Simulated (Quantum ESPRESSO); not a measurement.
# AgAu (R-3m) in Quantum ESPRESSO: settings compared, part 2 of 2

Quantum ESPRESSO 7.5. Earlier steps stand in the parts before.

### Step 3. Relaxation of cell and atoms, PBEsol+D3, target pressure 0.3 kbar, at which the enthalpy is minimised

The input, pw.in:

```
&CONTROL
  calculation = 'vc-relax'
  prefix = 'pwscf'
  outdir = './tmp'
  pseudo_dir = './pseudo'
  tprnfor = .true.
  tstress = .true.
  disk_io = 'low'
  nstep = 40
  forc_conv_thr = 0.0004
  etot_conv_thr = 1d-05
/
&SYSTEM
  ibrav = 0
  nat = 2
  ntyp = 2
  ecutwfc = 56
  ecutrho = 448
  nbnd = 22
  occupations = 'smearing'
  smearing = 'fd'
  degauss = 0.00367493
  vdw_corr = 'grimme-d3'
  dftd3_version = 3
/
&ELECTRONS
  conv_thr = 4d-10
  electron_maxstep = 120
  mixing_beta = 0.5
/
&IONS
  ion_dynamics = 'bfgs'
/
&CELL
  cell_dynamics = 'bfgs'
  press = 0
  press_conv_thr = 0.3
/
ATOMIC_SPECIES
Au   196.9666 au_pbesol_v1.uspp.F.UPF
Ag   107.8682 ag_pbesol_v1.4.uspp.F.UPF
CELL_PARAMETERS angstrom
   1.4575878671    0.8415387474    4.7306410783
  -1.4575878671    0.8415387474    4.7306410783
   0.0000000000   -1.6830774949    4.7306410783
ATOMIC_POSITIONS crystal
Au     0.5000000000    0.5000000000    0.5000000000
Ag     0.0000000000    0.0000000000    0.0000000000
K_POINTS automatic
11 11 11 0 0 0
```

Potentials or basis: GBRV 1.5 PBEsol.

The run is started by

```sh
$ OMP_NUM_THREADS=1 mpirun -n 2 pw.x -nk 2 -in pw.in > pw.out
```

pw.out:

```text
This program is part of the open-source Quantum ESPRESSO suite
     for quantum simulation of materials; please cite
[... 13 lines left out ...]
     --------------------
     sticks:   dense  smooth     PW     G-vecs:    dense   smooth      PW
     Sum        1783     895    299                37585    13267    2587

     Using Slab Decomposition

     bravais-lattice index     =            0
     lattice parameter (alat)  =       9.4886  a.u.
     unit-cell volume          =     234.9507 (a.u.)^3
     number of atoms/cell      =            2
     number of atomic types    =            2
     number of electrons       =        30.00
     number of Kohn-Sham states=           22
     kinetic-energy cutoff     =      56.0000  Ry
     charge density cutoff     =     448.0000  Ry
     scf convergence threshold =      4.0E-10
     mixing beta               =       0.5000
     number of iterations used =            8  plain     mixing
     energy convergence thresh.=      1.0E-05
     force convergence thresh. =      4.0E-04
     press convergence thresh. =      3.0E-01
     Exchange-correlation= SLA  PW   PSX  PSC
                           (   1   4  10   8   0   0   0)
     nstep                     =           40

     celldm(1)=   9.488555  celldm(2)=   0.000000  celldm(3)=   0.000000
     celldm(4)=   0.000000  celldm(5)=   0.000000  celldm(6)=   0.000000

     crystal axes: (cart. coord. in units of alat)
               a(1) = (   0.290291   0.167600   0.942147 )
               a(2) = (  -0.290291   0.167600   0.942147 )
               a(3) = (   0.000000  -0.335199   0.942147 )

     reciprocal axes: (cart. coord. in units 2 pi/alat)
               b(1) = (  1.722410  0.994434  0.353802 )
               b(2) = ( -1.722410  0.994434  0.353802 )
               b(3) = (  0.000000 -1.988867  0.353802 )

     PseudoPot. # 1 for Au read from file:
     au_pbesol_v1.uspp.F.UPF
     Pseudo is Ultrasoft + core correction, Zval = 11.0
     Generated by new atomic code, or converted to UPF format
     Using radial grid of  985 points,  7 beta functions with:
                l(1) =   0
                l(2) =   0
                l(3) =   1
                l(4) =   1
                l(5) =   2
                l(6) =   2
                l(7) =   3
     Q(r) pseudized with  6 coefficients,  rinner =    1.900   1.900   1.900
                                                       1.900   1.900   1.900
[... 136 lines left out ...]

!    total energy              =    -410.36657532 Ry
     estimated scf accuracy    <          3.1E-11 Ry
     smearing contrib. (-TS)   =      -0.00021583 Ry
     internal energy E=F+TS    =    -410.36635949 Ry

     The total energy is F=E-TS. E is the sum of the following terms:
     one-electron contribution =    -139.16880816 Ry
     hartree contribution      =      92.16845051 Ry
     xc contribution           =     -90.64678233 Ry
     ewald contribution        =    -272.66197935 Ry
     DFT-D3 Dispersion         =      -0.05724016 Ry

     convergence has been achieved in  10 iterations

     Forces acting on atoms (cartesian axes, Ry/au):

     atom    1 type  1   force =    -0.00000000    0.00000000   -0.00000000
     atom    2 type  2   force =    -0.00000000    0.00000000    0.00000000

     Total force =     0.000000     Total SCF correction =     0.000000

     Computing stress (Cartesian axis) and pressure

          total   stress  (Ry/bohr**3)                   (kbar)     P=      -79.80
  -0.00058569  -0.00000000   0.00000000          -86.16       -0.00        0.00
   0.00000000  -0.00058569  -0.00000000            0.00      -86.16       -0.00
   0.00000000  -0.00000000  -0.00045599            0.00       -0.00      -67.08

     BFGS Geometry Optimization
     Energy error            =      5.3E-03 Ry
     Gradient error          =      7.8E-31 Ry/Bohr
     Cell gradient error     =      8.6E+01 kbar

     number of scf cycles    =   1
     number of bfgs steps    =   0

     enthalpy           new  =    -410.3665753215 Ry

     new trust radius        =       0.0448873526 bohr
     new conv_thr            =       0.0000000004 Ry

     new unit-cell volume =    225.52014 a.u.^3 (    33.41864 Ang^3 )
     density =     15.14694 g/cm^3

CELL_PARAMETERS (angstrom)
   1.436245608   0.829216788   4.676712586
  -1.436245608   0.829216788   4.676712586
   0.000000000  -1.658433577   4.676712586

ATOMIC_POSITIONS (crystal)
Au               0.5000000000        0.5000000000        0.5000000000
Ag               0.0000000000        0.0000000000       -0.0000000000

     NEW-OLD atomic charge density approx. for the potential
     New effective cutoffs (rho, wfc):  460.92   57.67

     Check: negative core charge=   -0.000002

     Self-consistent Calculation

[... 43 further cycles ...]
     iteration #  2     ecut=    56.00 Ry     beta= 0.50
     Davidson diagonalization with overlap
     ethr =  2.75E-03,  avg # of iterations =  2.0

     total energy              =    -410.32539766 Ry
     estimated scf accuracy    <       0.19926961 Ry
[... 57 lines left out ...]
     iteration # 11     ecut=    56.00 Ry     beta= 0.50
     Davidson diagonalization with overlap
     ethr =  1.00E-13,  avg # of iterations =  2.1

     End of self-consistent calculation

     Number of k-points >= 100: set verbosity='high' to print the bands.

     the Fermi energy is    17.2369 ev

!    total energy              =    -410.37048194 Ry
     estimated scf accuracy    <          2.5E-13 Ry
     smearing contrib. (-TS)   =      -0.00023812 Ry
     internal energy E=F+TS    =    -410.37024382 Ry

     The total energy is F=E-TS. E is the sum of the following terms:
     one-electron contribution =    -130.76727728 Ry
     hartree contribution      =      89.34123999 Ry
     xc contribution           =     -90.73721118 Ry
     ewald contribution        =    -278.14666535 Ry
     DFT-D3 Dispersion         =      -0.06033001 Ry

     convergence has been achieved in  11 iterations

     Forces acting on atoms (cartesian axes, Ry/au):

     atom    1 type  1   force =    -0.00000000   -0.00000000   -0.00000000
     atom    2 type  2   force =     0.00000000    0.00000000    0.00000000

     Total force =     0.000000     Total SCF correction =     0.000000

     Computing stress (Cartesian axis) and pressure

          total   stress  (Ry/bohr**3)                   (kbar)     P=        2.46
   0.00001834   0.00000000   0.00000000            2.70        0.00        0.00
   0.00000000   0.00001834   0.00000000            0.00        2.70        0.00
   0.00000000   0.00000000   0.00001354            0.00        0.00        1.99

=------------------------------------------------------------------------------=
   JOB DONE.
=------------------------------------------------------------------------------=
```

What came out:

```yaml
Free_energy: -5583.3748 eV
Relaxed_volume: 16.36 Å³/atom
Relaxed_cell: a = 4.958 Å, b = 4.958 Å, c = 4.958 Å, α = 33.31°, β = 33.31°, γ = 33.31°
Space_group_after_relaxing_to_0.05_Å: R-3m (No. 166)
Energy_change_on_relaxing_the_enthalpy_is_what_falls: -29.2 meV/atom
Ionic_steps: 7
Pressure_after_relaxing: 0.2 GPa
Band_gap_on_the_k_mesh: none (metal or under the smearing width)
```

The path:
| step | energy change (eV) | largest force (eV/Å) | pressure (GPa) | volume (Å³) |
| --- | --- | --- | --- | --- |
| 1 | 0.0000 | 0.0000 | -7.98 | 34.82 |
| 2 | -0.0503 | 0.0000 | -3.12 | 33.42 |
| 3 | -0.0576 | 0.0000 | 0.70 | 32.57 |
| 4 | -0.0581 | 0.0000 | 0.05 | 32.70 |
| 5 | -0.0582 | 0.0000 | -0.08 | 32.73 |
| 6 | -0.0584 | 0.0000 | -0.08 | 32.73 |
| 7 | -0.0584 | 0.0000 | -0.02 | 32.72 |

Final structure:
```xyz
2
Lattice="1.4209 0.8204 4.6784 -1.4209 0.8204 4.6784 0.0000 -1.6408 4.6784" Properties=species:S:1:pos:R:3 pbc="T T T"
Au    0.0000    0.0000    7.0177
Ag    0.0000    0.0000    0.0000
```

Levels at points of the mesh, in eV from the Fermi level:
```tsv
k point	band 13	band 14	band 15	band 16	band 17	band 18
(0.00, 0.00, 0.00)	-3.56	-2.38	-2.38	-0.95	3.51	14.64
```

Caveat: pairwise dispersion overbinds metals, which lowers pressure and volume.

### Step 4. Relaxation of cell and atoms, PBEsol+D3(BJ), target pressure 0.3 kbar, at which the enthalpy is minimised

Edit pw.in of step 3 so:

```diff
@@ -23,3 +23,3 @@
   vdw_corr = 'grimme-d3'
-  dftd3_version = 3
+  dftd3_version = 4
 /
```

The run is started by

```sh
$ OMP_NUM_THREADS=1 mpirun -n 2 pw.x -nk 2 -in pw.in > pw.out
```

Results (log left out):

- Free energy: -5583.6218 eV
- Relaxed volume: 16.26 Å³/atom
- Relaxed cell: a = 4.948 Å, b = 4.948 Å, c = 4.948 Å, α = 33.31°, β = 33.31°, γ = 33.31°
- Space group after relaxing (to 0.05 Å): R-3m (No. 166)
- Energy change on relaxing (the enthalpy is what falls): -36.8 meV/atom
- Ionic steps: 7
- Pressure after relaxing: 0.3 GPa
- Band gap on the k mesh: none (metal or under the smearing width)

Step by step:
| step | energy change (eV) | largest force (eV/Å) | pressure (GPa) | volume (Å³) |
| --- | --- | --- | --- | --- |
| 1 | 0.0000 | 0.0000 | -9.23 | 34.82 |
| 2 | -0.0655 | 0.0000 | -3.25 | 33.20 |
| 3 | -0.0729 | 0.0000 | 0.74 | 32.37 |
| 4 | -0.0734 | 0.0000 | 0.06 | 32.51 |
| 5 | -0.0736 | 0.0000 | -0.08 | 32.54 |
| 6 | -0.0737 | 0.0000 | -0.07 | 32.54 |
| 7 | -0.0737 | 0.0000 | -0.01 | 32.53 |

Final structure:
```xyz
2
Lattice="1.4182 0.8188 4.6690 -1.4182 0.8188 4.6690 0.0000 -1.6376 4.6690" Properties=species:S:1:pos:R:3 pbc="T T T"
Au    0.0000    0.0000    7.0034
Ag    0.0000    0.0000    0.0000
```

Levels at points of the mesh, in eV from the Fermi level:
| k point | band 12 | band 13 | band 14 | band 15 | band 16 | band 17 | band 18 | band 19 |
| --- | --- | --- | --- | --- | --- | --- | --- | --- |
| (0.00, 0.00, 0.00) | -3.57 | -3.57 | -2.38 | -2.38 | -0.97 | 3.55 | 14.64 | 15.57 |

Caveat: pairwise dispersion overbinds metals, which lowers pressure and volume.

### Step 5. Relaxation of cell and atoms, PBEsol+rVV10, target pressure 0.3 kbar, at which the enthalpy is minimised

Edit pw.in of step 4 so:

```diff
@@ -14,2 +14,3 @@
   ibrav = 0
+  celldm(1) = 8
   nat = 2
@@ -19,2 +20,3 @@
   nbnd = 22
+  input_dft = 'sla+pw+psx+psc+vv10'
   occupations = 'smearing'
@@ -22,4 +24,2 @@
   degauss = 0.00367493
-  vdw_corr = 'grimme-d3'
-  dftd3_version = 4
 /
@@ -41,6 +41,6 @@
 Ag   107.8682 ag_pbesol_v1.4.uspp.F.UPF
-CELL_PARAMETERS angstrom
-   1.4575878671    0.8415387474    4.7306410783
-  -1.4575878671    0.8415387474    4.7306410783
-   0.0000000000   -1.6830774949    4.7306410783
+CELL_PARAMETERS alat
+  0.3443052339246   0.1987847194808   1.1174520039864
+ -0.3443052339246   0.1987847194808   1.1174520039864
+  0.0000000000000  -0.3975694389853   1.1174520039864
 ATOMIC_POSITIONS crystal
```

The run is started by

```sh
$ OMP_NUM_THREADS=1 mpirun -n 2 pw.x -nk 2 -in pw.in > pw.out
```

It converged, with:

* Free energy: -5579.1973 eV
* Relaxed volume: 16.13 Å³/atom
* Relaxed cell: a = 4.933 Å, b = 4.933 Å, c = 4.933 Å, α = 33.33°, β = 33.33°, γ = 33.33°
* Space group after relaxing (to 0.05 Å): R-3m (No. 166)
* Energy change on relaxing (the enthalpy is what falls): -46.8 meV/atom
* Ionic steps: 7
* Pressure after relaxing: 0.3 GPa
* Band gap on the k mesh: none (metal or under the smearing width)

The path:
```tsv
step	energy change (eV)	largest force (eV/Å)	pressure (GPa)	volume (Å³)
1	0.0000	0.0000	-10.52	34.82
2	-0.0842	0.0000	-3.59	32.98
3	-0.0927	0.0000	0.89	32.10
4	-0.0933	0.0000	0.03	32.25
5	-0.0934	0.0000	-0.06	32.27
6	-0.0935	0.0000	-0.05	32.27
7	-0.0935	0.0000	-0.01	32.27
```

Final structure:
```yaml
crystal:
  lattice:
    - [1.41470, 0.81678, 4.65421]
    - [-1.41470, 0.81678, 4.65421]
    - [0.00000, -1.63355, 4.65421]
  atoms:
    - { symbol: Au, position: [0.50000, 0.50000, 0.50000] }
    - { symbol: Ag, position: [0.00000, 0.00000, 0.00000] }
```

Levels at points of the mesh, in eV from the Fermi level:
| k point | band 11 | band 12 | band 13 | band 14 | band 15 | band 16 | band 17 | band 18 | band 19 | band 20 |
| --- | --- | --- | --- | --- | --- | --- | --- | --- | --- | --- |
| (0.00, 0.00, 0.00) | -4.89 | -3.54 | -3.54 | -2.33 | -2.33 | -1.03 | 3.63 | 14.60 | 15.55 | 18.17 |

Caveat: rVV10's parameter b was fitted to another functional; pairwise dispersion overbinds metals, which lowers pressure and volume.

### Step 6. Summary

```tsv
level	rVV10 parameter b	gap on the mesh (eV)	pressure (GPa)
PBEsol	-	none	0.2
PBEsol+D3	-	none	0.2
PBEsol+D3(BJ)	-	none	0.3
PBEsol+rVV10	6.3	none	0.3
```

Alike in all rows: task relaxation of cell and atoms; potentials or basis GBRV 1.5 PBEsol; no spin polarisation; cell relaxed to 0.3 kbar; k mesh 11 × 11 × 11; cutoff (eV) 762; smearing fermi-dirac 0.05 eV.

Caveats: pairwise dispersion overbinds metals, which lowers pressure and volume (some runs); rVV10's parameter b was fitted to another functional (some runs).

Total energies depend on the potentials used, so only differences within one code and one set of settings carry meaning.
